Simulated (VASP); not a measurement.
# CsH (Fm-3m) in VASP: further runs, part 2 of 2

VASP 6.6.1. The steps go on from the part before.

## (4) Equation of state, PBEsol, 31.75 Å³/atom (volume scaled by 0.98)

INCAR

```
SYSTEM = CsH
PREC = Accurate
ENCUT = 520
EDIFF = 1E-7
ISMEAR = -1
SIGMA = 0.05
LREAL = .FALSE.
LASPH = .TRUE.
NELM = 100
ALGO = Normal
ISIF = 2
LWAVE = .FALSE.
LCHARG = .FALSE.
GGA = PS
NBANDS = 12
```

KPOINTS

```
Automatic mesh
0
G
  7 7 7
  0 0 0
```

POSCAR

```
CsH
1.0
    0.0000000000      3.1666033822      3.1666033822
    3.1666033822      0.0000000000      3.1666033822
    3.1666033822      3.1666033822      0.0000000000
Cs H
1 1
Direct
    0.0000000000      0.0000000000      0.0000000000
    0.5000000000      0.5000000000      0.5000000000
```

On the command line:

```console
$ cat potpaw_PBE.64/Cs_sv/POTCAR potpaw_PBE.64/H/POTCAR > POTCAR
$ mpirun -np 1 vasp_std > vasp.out
```

Run time: 20 s. Hardware: 1 thread of Intel Xeon Platinum 8375C at 2.90GHz (Ice Lake), shared host; peak memory 0.2 GiB.

The run converged. Its results:

```yaml
Free_energy: -4.5870 eV
Pressure: -0.3 GPa
Band_gap_on_the_k_mesh: 2.37 eV, direct
```

Caveat: the PAW data sets were made with another functional, which shifts forces and pressure a little; spin-orbit coupling is left out, which moves the levels of the heavy elements; an odd mesh through Γ misses points on the zone boundary, where band edges often lie.

## (5) Equation of state, PBEsol, 33.05 Å³/atom (volume scaled by 1.02)

INCAR is that of step 4.

KPOINTS is that of step 4.

POSCAR

```
CsH
1.0
    0.0000000000      3.2091131981      3.2091131981
    3.2091131981      0.0000000000      3.2091131981
    3.2091131981      3.2091131981      0.0000000000
Cs H
1 1
Direct
    0.0000000000      0.0000000000      0.0000000000
    0.5000000000      0.5000000000      0.5000000000
```

On the command line:

```console
$ cat potpaw_PBE.64/Cs_sv/POTCAR potpaw_PBE.64/H/POTCAR > POTCAR
$ mpirun -np 1 vasp_std > vasp.out
```

It took 22 s on 1 thread of Intel Xeon Platinum 8375C at 2.90GHz (Ice Lake), shared host; peak memory 0.19 GiB.

Results (log left out):

- Free energy: -4.5794 eV
- Pressure: -0.7 GPa
- Band gap on the k mesh: 2.42 eV, direct

Caveat: the PAW data sets were made with another functional, which shifts forces and pressure a little; spin-orbit coupling is left out, which moves the levels of the heavy elements; an odd mesh through Γ misses points on the zone boundary, where band edges often lie.

## (6) Equation of state, PBEsol, 33.70 Å³/atom (volume scaled by 1.04)

INCAR is that of step 5.

KPOINTS is that of step 5.

POSCAR

```
CsH
1.0
    0.0000000000      3.2299521794      3.2299521794
    3.2299521794      0.0000000000      3.2299521794
    3.2299521794      3.2299521794      0.0000000000
Cs H
1 1
Direct
    0.0000000000      0.0000000000      0.0000000000
    0.5000000000      0.5000000000      0.5000000000
```

Potentials or basis: VASP PAW PBE potentials, release 64 (Cs_sv, H).

On the command line:

```console
$ cat potpaw_PBE.64/Cs_sv/POTCAR potpaw_PBE.64/H/POTCAR > POTCAR
$ mpirun -np 1 vasp_std > vasp.out
```

Wall time 25 s (1 thread of Intel Xeon Platinum 8375C at 2.90GHz (Ice Lake), shared host); peak memory 0.2 GiB.

It converged, with:

- Free energy: -4.5737 eV
- Pressure: -0.8 GPa
- Band gap on the k mesh: 2.43 eV, direct

Caveat: the PAW data sets were made with another functional, which shifts forces and pressure a little; spin-orbit coupling is left out, which moves the levels of the heavy elements; an odd mesh through Γ misses points on the zone boundary, where band edges often lie.

## (7) Equation of state, PBEsol, 34.34 Å³/atom (volume scaled by 1.06)

INCAR is that of step 6.

KPOINTS is that of step 6.

POSCAR

```
CsH
1.0
    0.0000000000      3.2505256779      3.2505256779
    3.2505256779      0.0000000000      3.2505256779
    3.2505256779      3.2505256779      0.0000000000
Cs H
1 1
Direct
    0.0000000000      0.0000000000      0.0000000000
    0.5000000000      0.5000000000      0.5000000000
```

On the command line:

```console
$ cat potpaw_PBE.64/Cs_sv/POTCAR potpaw_PBE.64/H/POTCAR > POTCAR
$ mpirun -np 1 vasp_std > vasp.out
```

Run time: 19 s. Hardware: 1 thread of Intel Xeon Platinum 8375C at 2.90GHz (Ice Lake), shared host; peak memory 0.2 GiB.

The run converged. Its results:

```yaml
Free_energy: -4.5669 eV
Pressure: -0.9 GPa
Band_gap_on_the_k_mesh: 2.45 eV, direct
```

Caveat: the PAW data sets were made with another functional, which shifts forces and pressure a little; spin-orbit coupling is left out, which moves the levels of the heavy elements; an odd mesh through Γ misses points on the zone boundary, where band edges often lie.

## (8) Equation of state, PBEsol

This step only gathers the single runs of the series.

Results:

```
Equilibrium volume                      : 30.77 Å³/atom
Bulk modulus                            : 10.1 GPa
Pressure derivative of the bulk modulus : 3.8
```

Energy against volume, from the lowest point:
| volume (Å³/atom) | energy (meV/atom) |
| --- | --- |
| 30.457 | 0.00 |
| 31.105 | 0.01 |
| 31.753 | 0.84 |
| 32.401 | 2.41 |
| 33.049 | 4.66 |
| 33.697 | 7.50 |
| 34.345 | 10.90 |

Caveat: the PAW data sets were made with another functional, which shifts forces and pressure a little.

## (9) Equation of state, PBE, 30.46 Å³/atom (volume scaled by 0.94)

INCAR

```
  ALGO = Normal
  EDIFF = 1E-7
  ENCUT = 520
  GGA = PE
  ISIF = 2
  ISMEAR = -1
  LASPH = True
  LCHARG = False
  LREAL = False
  LWAVE = False
  NBANDS = 12
  NELM = 60
  PREC = Accurate
  SIGMA = 0.05
```

KPOINTS

```
k-points
0
Gamma
  7 7 7
```

POSCAR

```
CsH
1.0
    0.0000000000      3.1229205146      3.1229205146
    3.1229205146      0.0000000000      3.1229205146
    3.1229205146      3.1229205146      0.0000000000
Cs H
1 1
Direct
    0.0000000000      0.0000000000      0.0000000000
    0.5000000000      0.5000000000      0.5000000000
```

Potentials or basis: VASP PAW PBE potentials, release 64 (Cs_sv, H).

On the command line:

```console
$ cat potpaw_PBE.64/Cs_sv/POTCAR potpaw_PBE.64/H/POTCAR > POTCAR
$ mpirun -np 1 vasp_std > vasp.out
```

Wall time 36 s (1 thread of AMD EPYC 7R43 (Zen 3), shared host); peak memory 0.16 GiB.

It converged, with:

* Free energy: -4.5338 eV
* Pressure: 1.0 GPa
* Band gap on the k mesh: 2.50 eV, direct

Caveat: spin-orbit coupling is left out, which moves the levels of the heavy elements; an odd mesh through Γ misses points on the zone boundary, where band edges often lie.

## (10) Equation of state, PBE, 31.10 Å³/atom (volume scaled by 0.96)

INCAR

```
PREC = Accurate
ENCUT = 520
EDIFF = 1E-7
ISMEAR = -1
SIGMA = 0.05
LREAL = False
LASPH = True
NELM = 100
ALGO = Normal
ISIF = 2
LWAVE = False
LCHARG = False
GGA = PE
NBANDS = 12
```

KPOINTS

```
regular mesh
0
Gamma
  7 7 7
```

POSCAR

```
CsH
1.0
    0.0000000000      3.1449136372      3.1449136372
    3.1449136372      0.0000000000      3.1449136372
    3.1449136372      3.1449136372      0.0000000000
Cs H
1 1
Direct
    0.0000000000      0.0000000000      0.0000000000
    0.5000000000      0.5000000000      0.5000000000
```

On the command line:

```console
$ cat potpaw_PBE.64/Cs_sv/POTCAR potpaw_PBE.64/H/POTCAR > POTCAR
$ mpirun -np 1 vasp_std > vasp.out
```

Wall time 27 s (1 thread of AMD EPYC 7R43 (Zen 3), shared host); peak memory 0.17 GiB.

Results (log left out):

```yaml
Free_energy: -4.5410 eV
Pressure: 0.7 GPa
Band_gap_on_the_k_mesh: 2.52 eV, direct
```

Caveat: spin-orbit coupling is left out, which moves the levels of the heavy elements; an odd mesh through Γ misses points on the zone boundary, where band edges often lie.

## (11) Equation of state, PBE, 31.75 Å³/atom (volume scaled by 0.98)

INCAR

```
PREC     = Accurate       # precision mode
ENCUT    = 520            # plane-wave cutoff, eV
EDIFF    = 1E-7           # SCF threshold, eV
ISMEAR   = -1             # smearing method
SIGMA    = 0.05           # smearing width, eV
LREAL    = False          # projectors in reciprocal space
LASPH    = True           # aspherical terms in the spheres
NELM     = 80             # most SCF steps
ALGO     = Normal         # electronic algorithm
ISIF     = 2              # what is computed and relaxed
LWAVE    = False          # write WAVECAR
LCHARG   = False          # write CHGCAR
GGA      = PE             # functional
NBANDS   = 12             # bands
```

KPOINTS

```
Automatic mesh
0
Gamma
  7 7 7
```

POSCAR

```
CsH
1.0
    0.0000000000      3.1666033822      3.1666033822
    3.1666033822      0.0000000000      3.1666033822
    3.1666033822      3.1666033822      0.0000000000
Cs H
1 1
Direct
    0.0000000000      0.0000000000      0.0000000000
    0.5000000000      0.5000000000      0.5000000000
```

On the command line:

```console
$ cat potpaw_PBE.64/Cs_sv/POTCAR potpaw_PBE.64/H/POTCAR > POTCAR
$ mpirun -np 1 vasp_std > vasp.out
```

It took 34 s on 1 thread of AMD EPYC 7R43 (Zen 3), shared host; peak memory 0.17 GiB.

The run converged. Its results:

* Free energy: -4.5462 eV
* Pressure: 0.5 GPa
* Band gap on the k mesh: 2.54 eV, direct

Caveat: spin-orbit coupling is left out, which moves the levels of the heavy elements; an odd mesh through Γ misses points on the zone boundary, where band edges often lie.

## (12) Equation of state, PBE, 33.05 Å³/atom (volume scaled by 1.02)

INCAR

```
PREC = Accurate
ENCUT = 520
EDIFF = 1E-7
ISMEAR = -1
SIGMA = 0.05
LREAL = False
LASPH = True
NELM = 60
ALGO = Normal
ISIF = 2
LWAVE = False
LCHARG = False
GGA = PE
NBANDS = 12
```

KPOINTS is that of step 11.

POSCAR

```
CsH
1.0
    0.0000000000      3.2091131981      3.2091131981
    3.2091131981      0.0000000000      3.2091131981
    3.2091131981      3.2091131981      0.0000000000
Cs H
1 1
Direct
    0.0000000000      0.0000000000      0.0000000000
    0.5000000000      0.5000000000      0.5000000000
```

Potentials or basis: VASP PAW PBE potentials, release 64 (Cs_sv, H).

On the command line:

```console
$ cat potpaw_PBE.64/Cs_sv/POTCAR potpaw_PBE.64/H/POTCAR > POTCAR
$ mpirun -np 1 vasp_std > vasp.out
```

Wall time 40 s (1 thread of AMD EPYC 7R43 (Zen 3), shared host); peak memory 0.16 GiB.

The run converged. Its results:

```yaml
Free_energy: -4.5514 eV
Pressure: 0.1 GPa
Band_gap_on_the_k_mesh: 2.58 eV, direct
```

Caveat: spin-orbit coupling is left out, which moves the levels of the heavy elements; an odd mesh through Γ misses points on the zone boundary, where band edges often lie.

## (13) Equation of state, PBE, 33.70 Å³/atom (volume scaled by 1.04)

INCAR

```
SYSTEM = CsH
ALGO = Normal
EDIFF = 1E-7
ENCUT = 520
GGA = PE
ISIF = 2
ISMEAR = -1
LASPH = .True.
LCHARG = .False.
LREAL = .False.
LWAVE = .False.
NBANDS = 12
NELM = 100
PREC = Accurate
SIGMA = 0.05
```

KPOINTS

```
k-points
0
Gamma
  7 7 7
  0 0 0
```

POSCAR

```
CsH
1.0
    0.0000000000      3.2299521794      3.2299521794
    3.2299521794      0.0000000000      3.2299521794
    3.2299521794      3.2299521794      0.0000000000
Cs H
1 1
Direct
    0.0000000000      0.0000000000      0.0000000000
    0.5000000000      0.5000000000      0.5000000000
```

On the command line:

```console
$ cat potpaw_PBE.64/Cs_sv/POTCAR potpaw_PBE.64/H/POTCAR > POTCAR
$ mpirun -np 1 vasp_std > vasp.out
```

Wall time 27 s (1 thread of AMD EPYC 7R43 (Zen 3), shared host); peak memory 0.17 GiB.

Results (log left out):

| Property | Result |
| --- | --- |
| Free energy | -4.5516 eV |
| Pressure | -0.1 GPa |
| Band gap on the k mesh | 2.59 eV, direct |

Caveat: spin-orbit coupling is left out, which moves the levels of the heavy elements; an odd mesh through Γ misses points on the zone boundary, where band edges often lie.

## (14) Equation of state, PBE, 34.34 Å³/atom (volume scaled by 1.06)

INCAR

```
  PREC = Accurate
  ENCUT = 520
  EDIFF = 1E-7
  ISMEAR = -1
  SIGMA = 0.05
  LREAL = F
  LASPH = T
  NELM = 100
  ALGO = Normal
  ISIF = 2
  LWAVE = F
  LCHARG = F
  GGA = PE
  NBANDS = 12
```

KPOINTS

```
regular mesh
0
Gamma
  7 7 7
```

POSCAR

```
CsH
1.0
    0.0000000000      3.2505256779      3.2505256779
    3.2505256779      0.0000000000      3.2505256779
    3.2505256779      3.2505256779      0.0000000000
Cs H
1 1
Direct
    0.0000000000      0.0000000000      0.0000000000
    0.5000000000      0.5000000000      0.5000000000
```

On the command line:

```console
$ cat potpaw_PBE.64/Cs_sv/POTCAR potpaw_PBE.64/H/POTCAR > POTCAR
$ mpirun -np 1 vasp_std > vasp.out
```

Wall time 29 s (1 thread of AMD EPYC 7R43 (Zen 3), shared host); peak memory 0.16 GiB.

The run converged. Its results:

* Free energy: -4.5504 eV
* Pressure: -0.3 GPa
* Band gap on the k mesh: 2.61 eV, direct

Caveat: spin-orbit coupling is left out, which moves the levels of the heavy elements; an odd mesh through Γ misses points on the zone boundary, where band edges often lie.

## (15) Equation of state, PBE

Potentials or basis: VASP PAW PBE potentials, release 64 (Cs_sv, H).

No new run: the results of the series are fitted here.

Results:

```yaml
Equilibrium_volume: 33.47 Å³/atom
Bulk_modulus: 9.1 GPa
Pressure_derivative_of_the_bulk_modulus: 3.8
```

Energy against volume, from the lowest point:
```tsv
volume (Å³/atom)	energy (meV/atom)
30.457	8.91
31.105	5.29
31.753	2.69
32.401	0.98
33.049	0.12
33.697	0.00
34.345	0.58
```

The run has no spin-orbit coupling, so splittings on Cs are missing. Zero-point motion and thermal expansion aren't in these numbers.
